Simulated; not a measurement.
Relax this structure to zero stress and force, keeping its symmetry:

```
Ti Mo
1.0
     1.59357   -2.36042    0.00000
     1.59357    2.36042    0.00000
     0.00000    0.00000    4.25072
Ti Mo
1 1
Direct
  0.50000 0.50000 0.50000
  0.00000 0.00000 0.00000
```

Theory: DFT PBE, scalar-relativistic, plane waves, PAW.

Plane waves to 420 eV, a k mesh through Γ of 16×16×10 on the computed 2-atom cell and Gaussian smearing (0.10 eV); no spin polarisation.

Problem. What does it relax to?

Solution. The volume drops by 0.03 Å³/atom to 15.96 Å³/atom, and the energy falls by 1.5 meV/atom. Final structure:
```
Ti Mo
1.0
     1.59204   -2.33153    0.00000
     1.59204    2.33153    0.00000
     0.00000    0.00000    4.29901
Ti Mo
1 1
Direct
  0.50000 0.50000 0.50000
  0.00000 0.00000 0.00000
```

Course of the relaxation (steps run on the plane waves of an earlier cell, and the basis is chosen afresh near the end, so energy and pressure can step there; trial steps that raised the energy were taken back; energies are free energies):

```
step E − E_final (meV/atom) P (GPa) V (Å³/atom)
   1                     1.5    -0.32        15.99
   2                     0.5     1.22        15.85
   3                     1.0    -1.32        16.08
   4                     0.0    -0.03        15.96
   5                     0.0     0.00        15.96
   6                     0.0     0.00        15.96
```

Cost: a run of the PBE cell relaxation behind this (2 atoms in its input) took 69 s of wall time on one thread of Arm Neoverse V2. Launch command: `dft run input.yaml --threads 1 --pin off --max-ram 2560MiB --backend cpu --events-out ev --progress --plain --runs-dir out`. The host was shared, so the time is rough. The program was a development build.
